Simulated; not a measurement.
**Au2S: computed properties**

Theory: DFT PBE, scalar-relativistic, plane waves, PAW.

Settings: cutoff 420 eV, Γ-centred mesh 6×6×6 on the computed 6-atom cell, Gaussian smearing of 0.02 eV; no spin polarisation.

The structure is relaxed at this level of theory with its symmetry kept. Whether it is the stable form of this composition wasn't checked.

```cif
data_structure
_symmetry_space_group_name_H-M 'Pn-3m:1'
_symmetry_Int_Tables_number 224
_cell_length_a 5.3268
_cell_length_b 5.3268
_cell_length_c 5.3268
_cell_angle_alpha 90.000
_cell_angle_beta 90.000
_cell_angle_gamma 90.000
_cell_volume 151.15
loop_
_atom_site_label
_atom_site_type_symbol
_atom_site_symmetry_multiplicity
_atom_site_Wyckoff_symbol
_atom_site_fract_x
_atom_site_fract_y
_atom_site_fract_z
_atom_site_occupancy
S1 S 2 a 0.00000 0.00000 0.00000 1
Au1 Au 4 b 0.25000 0.25000 0.25000 1
```

```
Space group                                                       : Pn-3m (No. 224)
Volume per atom                                                   : 25.19 Å³
Formation energy from the elements' standard states (uncorrected) : -0.095 eV/atom
Kohn–Sham band gap                                                : 1.98 eV
Löwdin character of the top 1 eV of the valence band              : Au 5d 51 %, S 3p 25 %, Au 6s 23 %
Bader charges (e)                                                 : S (2 in the cell) -0.29, Au (4 in the cell) 0.14
```

Spin-orbit coupling is left out, which matters for the bands of heavy elements.

Cost: 1 run of about 1.4 core-minutes, on Arm Neoverse V2 (shared hosts).